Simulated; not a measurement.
Method: DFT PBE, scalar-relativistic, plane waves, PAW. Settings: cutoff 420 eV, Γ-centred meshes spaced at most about 0.3 Å⁻¹, and about 0.25 Å⁻¹ or finer for metals (2π included), Gaussian smearing. No spin polarisation.

All energies are static (0 K, no zero-point motion).

Compare these two cells of TiB, each relaxed at this level.

1.

```cif
data_structure
_symmetry_space_group_name_H-M 'P6/mmm'
_symmetry_Int_Tables_number 191
_cell_length_a 3.0048
_cell_length_b 3.0048
_cell_length_c 5.8923
_cell_angle_alpha 90.000
_cell_angle_beta 90.000
_cell_angle_gamma 120.000
_cell_volume 46.07
loop_
_atom_site_label
_atom_site_type_symbol
_atom_site_symmetry_multiplicity
_atom_site_Wyckoff_symbol
_atom_site_fract_x
_atom_site_fract_y
_atom_site_fract_z
_atom_site_occupancy
Ti1 Ti 2 e 0.00000 0.00000 0.76270 1
B1 B 2 d 0.33333 0.66667 0.50000 1
```

2.

```cif
data_structure
_symmetry_space_group_name_H-M 'Fm-3m'
_symmetry_Int_Tables_number 225
_cell_length_a 4.5310
_cell_length_b 4.5310
_cell_length_c 4.5310
_cell_angle_alpha 90.000
_cell_angle_beta 90.000
_cell_angle_gamma 90.000
_cell_volume 93.02
loop_
_atom_site_label
_atom_site_type_symbol
_atom_site_symmetry_multiplicity
_atom_site_Wyckoff_symbol
_atom_site_fract_x
_atom_site_fract_y
_atom_site_fract_z
_atom_site_occupancy
Ti1 Ti 4 a 0.00000 0.00000 0.00000 1
B1 B 4 b 0.50000 0.00000 0.00000 1
```

Question: Which is lower in energy, and by how much?

Answer: Cell 1 is lower, by 0.36 eV/atom. Cell 1 has space group P6/mmm (No. 191), 11.5 Å³/atom and no gap on its mesh; cell 2 has the rock salt type, space group Fm-3m (No. 225), 11.6 Å³/atom and no gap. Cell 1 holds B–B nets (shortest 1.73 Å); in cell 2 the shortest B–B distance is 3.20 Å. In cell 1, around Ti lie 6 B at 2.32 Å and 1 Ti at 2.80 Å; B has 3 B at 1.73 Å and 6 Ti at 2.32 Å. In cell 2, Ti is surrounded by 6 B at 2.27 Å; B is surrounded by 6 Ti at 2.27 Å. Both come from invented guesses. The lowest form computed isn't among them: it has the FeB type, space group Pnma (No. 62), 10.7 Å³/atom, is reached from a cell as deposited in COD and lies 154 meV/atom below the best shown.

Cells relaxed within their symmetry can be saddle points. Some types were kept out of the candidates beforehand, so the set may lack a known form.
